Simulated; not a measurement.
## SiO2: the gap against volume

SiO2, Ama2, a = 8.253 Å, b = 8.763 Å, c = 4.958 Å. This isn't the usual stable structure of the compound. The program: LDA, PAW, 420 eV, Γ-centred 4×6×6 mesh on 12 atoms, Gaussian smearing 0.02 eV; no spin polarisation. Shape and atoms are relaxed at each volume; x = ln(V/V0) with V0 = 14.938 Å³/atom. The gap is read at the mesh points alone.

| x | gap y (eV) |
| --- | --- |
| -0.0619 | 5.803 |
| -0.0305 | 5.713 |
| 0.0000 | 5.627 |
| 0.0296 | 5.548 |
| 0.0583 | ? |

Question: Fit a straight line to the other rows, give the volume deformation potential of the gap and its pressure coefficient, and predict the missing gap. B0 = 21.2 GPa.

Answer: Means x = -0.01570, y = 5.6728; Σ(Δx)² = 0.004652, ΣΔxΔy = -0.01298; the slope is their ratio. y = 5.6289 − 2.7907 x. The slope is the deformation potential a = dE_g/d ln V = -2.79 eV, and dE_g/dP = −a/B0 = 132 meV/GPa. At x = 0.0583 the fit asked for gives 5.466 eV. The run gave 5.475 eV, so the fit is 0.009 eV too low, 2.7 % of the span of the series, against an rms of 0.002 eV on the fitted rows. The row lies outside the fitted range. With a term in x² added, a fit to the same known rows predicts 5.473 eV, so most of the miss is curvature that the known rows already hold.

Semilocal functionals give gaps under the measured ones; changes of the gap mostly carry over better.

Wall times with 12 atoms in the input, where recorded: LDA fixed-volume relaxation (4 runs), 62 to 71 s each on 2 threads of Arm Neoverse V2; LDA cell relaxation, 3.8 min on 2 threads of Intel Xeon at 2.5 GHz (Skylake/Cascade Lake). This isn't a like-for-like benchmark. The hosts were shared, and the program was a development build.
